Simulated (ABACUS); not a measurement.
ZnS:

```xyz
2
Lattice="0.0000 2.7020 2.7020 2.7020 0.0000 2.7020 2.7020 2.7020 0.0000" Properties=species:S:1:pos:R:3 pbc="T T T"
Zn    4.0530    4.0530    4.0530
S     0.0000    0.0000    0.0000
```

Base run:

```yaml
Program: ABACUS 3.10.1
Functional: MS2
Potentials_or_basis: SG15 ONCV 1.2 PBE
Cutoff: 1320 eV
Density_cutoff: 5279 eV
Basis: plane waves
k_mesh: 6 × 6 × 6
Occupations: fermi-dirac, width 0.05 eV
Spin: no spin polarisation
```

Its results: band gap on the k mesh 2.63 eV, direct; pressure 155.9 GPa.

Q: The run is repeated on the same cell with these changes: functional from MS2 to TPSS. What comes out?

A: Band gap on the k mesh 2.31 eV, direct; pressure 2.4 GPa.

Caveats: the potentials were made for another functional, which shifts forces and pressure; the pressure on the cell as given is tens of GPa (some runs).

Run times: of two timed runs behind this (inputs of 2 atoms), the shorter took 26 s of wall time and the longer 35 s, on 4 MPI ranks of Intel Xeon 6975P-C (Granite Rapids) or Intel Xeon Platinum 8488C (Sapphire Rapids). The hosts were shared with other jobs.
